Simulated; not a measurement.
InCu2: convergence with k mesh

InCu2:

```xyz
6
Lattice="4.2943 0.0000 0.0000 -2.1471 3.7190 0.0000 0.0000 0.0000 5.2328" Properties=species:S:1:pos:R:3 pbc="T T T"
In    2.1472    1.2397    1.3082
In    0.0000    2.4793    3.9246
Cu    0.0000    0.0000    2.6164
Cu    0.0000    0.0000    0.0000
Cu    2.1472    1.2397    3.9246
Cu    0.0000    2.4793    1.3082
```

- Program: an electronic-structure code
- Task: convergence study
- Functional: PBEsol
- Potentials or basis: built-in PAW earlier set
- Cutoff: 1050 eV
- Density cutoff: 4200 eV
- k mesh: 2 × 2 × 2
- Occupations: fermi-dirac, width 0.05 eV
- Spin: no spin polarisation

These are the settings of the first run; the series varies k mesh, with any setting tied to it.

Hardware: 2 threads of Intel(R) Xeon(R) Platinum 8488C (Sapphire Rapids), on a shared host.

Problem. The values tried are 2 × 2 × 2, 3 × 3 × 2, 4 × 4 × 3, 5 × 5 × 4, 7 × 7 × 5, 8 × 8 × 6, 10 × 10 × 7, 12 × 12 × 9, loosest first. From which on does the pressure stay within 0.1 GPa of the tightest run that finished?

Solution. From 7 × 7 × 5 on.

```
     k mesh  energy less the tightest run, at zero smearing (meV/atom)  pressure (GPa)  SCF cycles  CPU time (s)  peak memory (GiB)
  2 × 2 × 2                                                     164.00            6.85           9           4.3               0.74
  3 × 3 × 2                                                      52.91            5.56           9           6.2               0.77
  4 × 4 × 3                                                     -16.01            6.40           9           7.5                0.8
  5 × 5 × 4                                                      16.24            7.07          10            14               0.85
  7 × 7 × 5                                                       0.65            6.93          10            22               0.94
  8 × 8 × 6                                                      -0.86            6.93          10            35                1.1
10 × 10 × 7                                                      -1.11            6.88          10            49                1.3
12 × 12 × 9                                                       0.00            6.87          10            83                1.7
```

Not settled before the last step: the energy (to 1 meV/atom). Meshes of other sizes hit other points, so gaps and Fermi surfaces needn't settle smoothly. The tightest run that finished is the yardstick and may itself not be fully converged.

Caveat, for the tightest run too: the PAW data sets come from PBE, with cores solved anew for the run's functional, which leaves a small shift of forces and pressure.
